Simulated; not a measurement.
**CaPb$_{3}$: levels along high-symmetry lines**

```yaml
crystal:
  lattice:
    - [4.89100, 0.00000, 0.00000]
    - [0.00000, 4.89100, 0.00000]
    - [0.00000, 0.00000, 4.89100]
  atoms:
    - { symbol: Ca, position: [0.00000, 0.00000, 0.00000] }
    - { symbol: Pb, position: [0.00000, 0.50000, 0.50000] }
    - { symbol: Pb, position: [0.50000, 0.00000, 0.50000] }
    - { symbol: Pb, position: [0.50000, 0.50000, 0.00000] }
```

Atoms are numbered in the order listed.

The cell is COD entry 5910096, as deposited and not checked against the literature; nothing was relaxed. It is an old determination, and later ones may differ.

No spin–orbit coupling, which matters for the heavy atoms here.

Method: DFT, PBE, all-electron LAPW, scalar-relativistic.

Numerical set-up: a Γ-centred 8×8×8 k mesh, Fermi–Dirac smearing of 0.08 eV, basis error target 1 meV/atom, no spin polarisation.

Points in fractions of the reciprocal vectors of this cell: Γ (0, 0, 0), X (0, 0.5, 0), M (0.5, 0.5, 0), R (0.5, 0.5, 0.5). The path joins them by straight lines in the order Γ–X–M–Γ–R–X–R–M; legs that retrace an earlier one aren't tabulated. Energies are in eV from the Fermi level.

(1) List the levels at M between -14 and 4 eV.

(2) List the levels at Γ between -14 and 4 eV.

(3) List the levels at X between -14 and 4 eV.

(4) What is the band gap?

## Answers

(1) -8.85, -8.52 (×2), -3.92, -1.00, -0.43 (×2), 0.31 (×2), 0.52, 2.63, 2.80, 3.45.

(2) -11.18, -6.66 (×2), -2.60 (×3), 1.83, 2.17 (×3), 2.46 (×2), 2.65 (×3).

(3) -10.07, -9.06, -6.44, -1.82 (×2), -0.75, -0.56, 0.09 (×2), 1.02, 2.70, 3.04 (×2), 3.10.

(4) none: bands cross the Fermi level, a metal.

Timing: the run behind this (4 atoms in its input) took 81 s on one thread (processor not recorded). The program was a development build.
